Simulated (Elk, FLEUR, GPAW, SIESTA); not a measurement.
SiC: energy against volume and a worked fit

```cif
data_structure
_symmetry_space_group_name_H-M 'F-43m'
_symmetry_Int_Tables_number 216
_cell_length_a 4.3580
_cell_length_b 4.3580
_cell_length_c 4.3580
_cell_angle_alpha 90.000
_cell_angle_beta 90.000
_cell_angle_gamma 90.000
_cell_volume 82.77
loop_
_atom_site_label
_atom_site_type_symbol
_atom_site_symmetry_multiplicity
_atom_site_Wyckoff_symbol
_atom_site_fract_x
_atom_site_fract_y
_atom_site_fract_z
_atom_site_occupancy
Si1 Si 4 a 0.00000 0.00000 0.00000 1
C1 C 4 c 0.25000 0.25000 0.25000 1
```

The cell was scaled at fixed shape and fractions and run with SIESTA, files PseudoDojo sr-lda-0.4.1-standard, DZP (energy shift 0.003 Ry); LDA, k mesh 10 × 10 × 10 on the cell of 2 atoms, fermi-dirac occupations of 0.05 eV, no spin polarisation, no spin-orbit coupling. Energies are those that the program minimises, any entropy of the smearing included.

```csv
V (Å³/atom),energy over the lowest row (meV/atom)
9.7252,20.23
9.9321,?
10.1391,0.24
10.3460,0.00
10.5529,5.46
10.7598,16.04
10.9667,31.27
```

**Question.** Fit the third-order Birch-Murnaghan form, give V0, B0 and B′, and predict the energy left open.

**Answer.** With y = (V0/V)^(2/3), E = E0 + (9 V0 B0/16) [(y - 1)³ B′ + (y - 1)² (6 - 4y)]. Least squares through the rows shown give V0 = 10.2497 Å³/atom, E0 = -0.63 meV, B0 = 228.2 GPa (1 eV/Å³ = 160.218 GPa) and B′ = 4.01, with a largest miss of 0.01 meV. At V = 9.9321 the form with these constants gives 6.76 meV; the run gave 6.74 meV an atom. Other set-ups at this level, from all their volumes (Å³/atom, GPa): Elk, all-electron APW+lo, large basis: V0 10.151, B0 229.2; FLEUR, all-electron, FLAPW: V0 10.134, B0 229.7; GPAW, HGH pseudopotentials: V0 10.026, B0 227.9; GPAW, the program's PAW data sets (release 1.2.1) made for this functional: V0 10.205, B0 229.8. Measured volume: 10.36 Å³/atom at 297 K (a printed reference work), so the fit lies -1.1 % from it. The runs are for a static lattice.

Wall times with 2 atoms in the input, where recorded: LDA equation of state in GPAW (2 runs), 83 s to 2.9 min each on one thread. They ran on various Arm Neoverse and Intel Xeon processors. The hosts were shared with other jobs, which can slow a run.
